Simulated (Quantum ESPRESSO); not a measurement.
Crystal: Fe.

```xyz
1
Lattice="0.0000 1.9417 1.9651 1.4984 0.0000 1.9651 1.4984 1.9417 0.0000" Properties=species:S:1:pos:R:3 pbc="T T T"
Fe    0.0000    0.0000    0.0000
```

| Item | Value |
| --- | --- |
| Program | Quantum ESPRESSO 7.5 |
| Task | single point |
| Functional | PBE |
| Potentials or basis | SSSP 1.3 efficiency PBE |
| Cutoff | 871 eV |
| Density cutoff | 10640 eV |
| k mesh | 13 × 13 × 13 |
| Occupations | fermi-dirac, width 0.05 eV |
| Spin | collinear spin, ferromagnetic start |
| Starting moments | [3.0] μB |

On this cell: pressure -2.8 GPa; net moment 2.17 μB per cell; site moments Fe +2.22 μB; band gap on the k mesh none (metal or under the smearing width).

The same run follows on a disturbed copy (cell strained at random at fixed volume):

```
Fe
1.0
     0.02266    1.95064    1.98371
     1.54059    0.03774    1.96369
     1.53438    1.92558    0.04203
Fe
1
Direct
  0.00146 0.98934 0.00323
```

**Question.** What does the disturbed cell give?

**Answer.** The energy (extrapolated to zero smearing) moves by +15.3 meV/atom; pressure -1.7 GPa; net moment 2.21 μB per cell; site moments Fe +2.25 μB; band gap on the k mesh none (metal or under the smearing width).

Stress tensor (GPa, compression positive):
```
-8.38 -0.95 -1.13
-0.95  2.69 -2.67
-1.13 -2.67  0.50
```

Cost: of two timed runs behind this (PBE single point), the shorter needed 90 s of wall time and the longer 4.6 min, on 2 MPI ranks of Arm Neoverse V1. Launch command: `OMP_NUM_THREADS=1 mpirun -n 2 pw.x -nk 2 -in pw.in > pw.out`. The hosts were shared, so the times are rough.
